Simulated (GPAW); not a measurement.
## MgTe in GPAW: convergence with basis set

Input of the first run (basis set lcao:sz(dzp)); the others differ in this setting and in those tied to it:

The input run.py:

```python
from ase.dft.bandgap import bandgap
from ase.io import read, write
from gpaw import GPAW

atoms = read('POSCAR')

calc = GPAW(mode='lcao',
            h=0.16,
            basis='sz(dzp)',
            xc='PBE',
            kpts={'size': (8, 8, 8), 'gamma': True},
            occupations={'name': 'fermi-dirac', 'width': 0.05},
            convergence={'density': 1e-05, 'energy': 1e-05},
            maxiter=100,
            txt='gpaw.txt')
atoms.calc = calc
energy = atoms.get_potential_energy()
forces = atoms.get_forces()
calc.write('gs.gpw')
write('result.traj', atoms)
print(f'Energy: {energy:.6f} eV')
print('Forces (eV/A):')
print(forces.round(4))
print('Fermi level:', round(calc.get_fermi_level(), 4), 'eV')
print(f'Gap: {bandgap(calc)[0]:.4f} eV, direct: {bandgap(calc, direct=True)[0]:.4f} eV')
```

Contents of POSCAR:

```
MgTe
1.0
    0.0000000000      2.9723952200      2.9723952200
    2.9723952200      0.0000000000      2.9723952200
    2.9723952200      2.9723952200      0.0000000000
Te Mg
1 1
Direct
    0.5000000000      0.5000000000      0.5000000000
    0.0000000000      0.0000000000      0.0000000000
```

Potentials or basis: GPAW PAW data sets (gpaw-data 1.2.1), lcao:sz(dzp).

Command:

```console
$ OMP_NUM_THREADS=1 python run.py
```

The cell comes from a database or a generator and needn't be the stable form of this composition.

Hardware: 1 thread of INTEL(R) XEON(R) PLATINUM 8581C CPU @ 2.10GHz (Emerald Rapids), on a shared host.

| basis set | energy less the tightest run, at zero smearing (meV/atom) | gap on the mesh (eV) | SCF cycles | CPU time (s) | peak memory (GiB) |
| --- | --- | --- | --- | --- | --- |
| lcao:sz(dzp) | 462.44 | 0.471 | 8 | 37 | 0.17 |
| lcao:szp(dzp) | 417.13 | 0.317 | 8 | 73 | 0.18 |
| lcao:dz(dzp) | 316.30 | 0.587 | 8 | 51 | 0.18 |
| lcao:dzp | 260.16 | 0.438 | 8 | 89 | 0.19 |
| fd | 0.18 | 0.454 | 10 | 21 | 0.24 |
| pw | 0.00 | 0.454 | 9 | 13 | 0.19 |

Against the tightest run, the energy stays within 1 meV/atom from fd on; the gap on the mesh stays within 0.01 eV from fd on. The tightest run that finished is the yardstick and may itself not be fully converged.

Caveat, for the tightest run too: spin-orbit coupling is left out, which moves the levels of the heavy elements.
